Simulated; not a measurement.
Density of states of In$_{2}$Ni$_{3}$S$_{2}$ (R-3m, a = 5.437 Å, b = 5.437 Å, c = 13.645 Å, α = 90.00°, β = 90.00°, γ = 120.00°), in states per eV and primitive cell, averaged over bins of 0.3 eV. All numbers below come from DFT PBE, scalar-relativistic, plane waves, PAW.

Cutoff 420 eV; k points 12×12×12 on the computed 7-atom cell (Γ-centred); Gaussian smearing, width 0.10 eV; no spin polarisation.

The cell is relaxed at this level. The states (both spins) are summed by tetrahedra on a 18×18×18 mesh at the self-consistent density. Energies are bin centres; the table starts no lower than −8 eV and ends at 6 eV, or lower where the solved bands end.

It is a metal at this level.

| E − E_F (eV) | total | Ni 3d | S 3p | In 5p | In 5s | Ni 4s |
| --- | --- | --- | --- | --- | --- | --- |
| -7.80 | 0.67 | 0.01 | 0.24 | 0.02 | 0.26 | 0.12 |
| -7.50 | 2.35 | 0.07 | 0.75 | 0.17 | 0.84 | 0.39 |
| -7.20 | 3.10 | 0.17 | 0.89 | 0.24 | 1.13 | 0.46 |
| -6.90 | 3.47 | 0.31 | 1.01 | 0.33 | 1.20 | 0.43 |
| -6.60 | 2.03 | 0.18 | 0.80 | 0.32 | 0.47 | 0.19 |
| -6.30 | 1.77 | 0.24 | 0.83 | 0.30 | 0.19 | 0.15 |
| -6.00 | 2.50 | 0.42 | 1.30 | 0.39 | 0.05 | 0.24 |
| -5.70 | 3.60 | 0.71 | 1.93 | 0.47 | 0.04 | 0.31 |
| -5.40 | 2.17 | 0.49 | 1.16 | 0.21 | 0.05 | 0.18 |
| -5.10 | 3.96 | 0.85 | 1.81 | 0.43 | 0.47 | 0.23 |
| -4.80 | 3.84 | 1.00 | 1.63 | 0.29 | 0.66 | 0.13 |
| -4.50 | 5.28 | 1.58 | 2.21 | 0.35 | 0.77 | 0.15 |
| -4.20 | 5.75 | 2.04 | 2.32 | 0.31 | 0.74 | 0.11 |
| -3.90 | 7.06 | 2.58 | 3.36 | 0.28 | 0.50 | 0.11 |
| -3.60 | 6.50 | 2.43 | 3.17 | 0.37 | 0.26 | 0.09 |
| -3.30 | 2.21 | 1.36 | 0.23 | 0.33 | 0.16 | 0.08 |
| -3.00 | 3.61 | 2.59 | 0.15 | 0.52 | 0.18 | 0.11 |
| -2.70 | 10.56 | 8.79 | 0.18 | 1.15 | 0.10 | 0.18 |
| -2.40 | 9.28 | 7.52 | 0.27 | 1.17 | 0.05 | 0.07 |
| -2.10 | 12.34 | 10.29 | 0.44 | 1.10 | 0.09 | 0.07 |
| -1.80 | 11.19 | 10.08 | 0.36 | 0.40 | 0.04 | 0.09 |
| -1.50 | 15.32 | 13.41 | 1.21 | 0.38 | 0.06 | 0.06 |
| -1.20 | 13.51 | 11.47 | 1.28 | 0.34 | 0.17 | 0.04 |
| -0.90 | 6.02 | 4.33 | 0.78 | 0.50 | 0.23 | 0.03 |
| -0.60 | 3.03 | 2.15 | 0.30 | 0.34 | 0.15 | 0.02 |
| -0.30 | 3.71 | 2.57 | 0.47 | 0.35 | 0.22 | 0.05 |
| 0.00 | 3.36 | 1.95 | 0.67 | 0.25 | 0.36 | 0.07 |
| 0.30 | 3.31 | 1.49 | 0.69 | 0.43 | 0.54 | 0.06 |
| 0.60 | 2.83 | 1.09 | 0.66 | 0.39 | 0.55 | 0.04 |
| 0.90 | 1.62 | 0.55 | 0.32 | 0.41 | 0.23 | 0.02 |
| 1.20 | 1.55 | 0.45 | 0.27 | 0.57 | 0.12 | 0.02 |
| 1.50 | 2.31 | 0.62 | 0.43 | 0.87 | 0.11 | 0.03 |
| 1.80 | 3.40 | 0.83 | 0.69 | 1.28 | 0.09 | 0.09 |
| 2.10 | 2.78 | 0.59 | 0.59 | 1.08 | 0.08 | 0.09 |
| 2.40 | 3.15 | 0.59 | 0.65 | 1.26 | 0.13 | 0.13 |
| 2.70 | 2.96 | 0.44 | 0.51 | 1.37 | 0.16 | 0.10 |
| 3.00 | 1.98 | 0.24 | 0.29 | 0.97 | 0.17 | 0.07 |
| 3.30 | 1.64 | 0.15 | 0.21 | 0.86 | 0.13 | 0.09 |
| 3.60 | 2.51 | 0.22 | 0.38 | 1.28 | 0.12 | 0.21 |
| 3.90 | 4.79 | 0.42 | 0.76 | 2.21 | 0.14 | 0.65 |
| 4.20 | 2.75 | 0.21 | 0.32 | 1.41 | 0.13 | 0.34 |
| 4.50 | 4.02 | 0.25 | 0.42 | 2.29 | 0.14 | 0.41 |
| 4.80 | 4.02 | 0.20 | 0.37 | 2.30 | 0.10 | 0.53 |
| 5.10 | 2.21 | 0.08 | 0.14 | 0.81 | 0.06 | 0.69 |
| 5.40 | 2.58 | 0.08 | 0.16 | 0.64 | 0.07 | 1.00 |
| 5.70 | 2.62 | 0.07 | 0.14 | 0.65 | 0.06 | 0.99 |

The columns after the total are the main Löwdin projections on the occupied valence shells of the potentials; 3 others are left out. The rest of the total lies in those, in shells that are empty in the free atom, which aren't projected, and between the atoms.

A ferromagnetic start lost its moments in a first run, so spin was left out; other magnetic orders weren't tried.

Whether In2Ni3S2 exists in this form wasn't checked.

Cost: 1 run of about 7 core-minutes, on Arm Neoverse V1 (shared hosts).